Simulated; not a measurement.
Geometry optimisation: input, command and trajectory.

```yaml
crystal:
  lattice:
    - [-3.2308799791, -3.2308799791, 0.0]
    - [-3.2308799791, 3.2308799791, 0.0]
    - [1.6154399895, 1.6154399895, -5.6015474428]
  atoms:
    - { symbol: Zr, position: [0.1541772716, 0.5, 0.3083545431] }
    - { symbol: Zr, position: [0.6541772716, 0.0, 0.3083545431] }
    - { symbol: Zr, position: [0.8458227284, 0.5, 0.6916454569] }
    - { symbol: Zr, position: [0.3458227284, 0.0, 0.6916454569] }
    - { symbol: Cu, position: [0.5, 0.5, 0.0] }
    - { symbol: Cu, position: [1.0, 0.0, 0.0] }
basis:
  ecutwfc: 420
kpoints:
  mp_grid: { grid: [8, 8, 8] }
hamiltonian:
  xc: pbe
scf:
  occupations: { method: gaussian, width: 0.1 }
output:
  forces: true
  stress: true
  eigenvalues: true
relax:
  adjacent_minimum: "off"
  f_tol: 0.015
  max_steps: 60
  cell: { stress_tol: 0.15 }
```

```bash
dft run input.yaml --threads 1 --pin off --max-ram 2560MiB --backend cpu --events-out ev --progress --plain --runs-dir out
```

Method: DFT PBE, scalar-relativistic, plane waves, PAW.

Of 4 frames 3 are shown, positions in Å and forces in eV/Å; the SCF threshold varies from step to step. Steps run on the plane waves of an earlier cell, with a Pulay correction in the pressure. The basis is chosen afresh for the last frame, the zero of the energies, and at times for earlier ones too; energy and pressure step there, also at an unchanged geometry. The mark taken_back stands on steps that the optimiser undid.

```xyz
6
Lattice="-3.2309 -3.2309 0.0000 -3.2309 3.2309 0.0000 1.6154 1.6154 -5.6015" Properties=species:S:1:pos:R:3:forces:R:3 pbc="T T T" step=1 free_energy_over_end_meV_per_atom=0.05 pressure_GPa=0.04
Zr   -1.6154    1.6154   -1.7273    0.0000    0.0000   -0.0285
Zr   -1.6154   -1.6154   -1.7273    0.0000    0.0000   -0.0285
Zr   -3.2309    0.0000   -3.8743    0.0000    0.0000    0.0285
Zr    0.0000    0.0000   -3.8743    0.0000    0.0000    0.0285
Cu   -3.2309    0.0000    0.0000    0.0000    0.0000    0.0000
Cu   -3.2309   -3.2309    0.0000    0.0000    0.0000    0.0000
6
Lattice="-3.2306 -3.2306 0.0000 -3.2236 3.2236 0.0000 1.6153 1.6153 -5.6095" Properties=species:S:1:pos:R:3:forces:R:3 pbc="T T T" step=2 free_energy_over_end_meV_per_atom=0.13 pressure_GPa=0.19 taken_back
Zr   -1.6118    1.6118   -1.7372    0.0000    0.0000    0.0754
Zr   -1.6153   -1.6153   -1.7372    0.0000    0.0000    0.0754
Zr   -3.2271   -0.0035   -3.8723    0.0000    0.0000   -0.0754
Zr    0.0000    0.0000   -3.8723    0.0000    0.0000   -0.0754
Cu   -3.2271   -0.0035    0.0000    0.0000    0.0000    0.0000
Cu   -3.2306   -3.2306    0.0000    0.0000    0.0000    0.0000
6
Lattice="-3.2318 -3.2318 0.0000 -3.2278 3.2278 0.0000 1.6159 1.6159 -5.6077" Properties=species:S:1:pos:R:3:forces:R:3 pbc="T T T" step=4 free_energy_over_end_meV_per_atom=0.00 pressure_GPa=0.00
Zr   -1.6139    1.6139   -1.7312    0.0000    0.0000   -0.0016
Zr   -1.6159   -1.6159   -1.7312    0.0000    0.0000   -0.0016
Zr   -3.2298   -0.0020   -3.8765    0.0000    0.0000    0.0016
Zr    0.0000    0.0000   -3.8765    0.0000    0.0000    0.0016
Cu   -3.2298   -0.0020    0.0000    0.0000    0.0000    0.0000
Cu   -3.2318   -3.2318    0.0000    0.0000    0.0000    0.0000
```

It took 2.5 min on 1 thread of Arm Neoverse V2, with other jobs on the host, peak memory 0.7 GiB.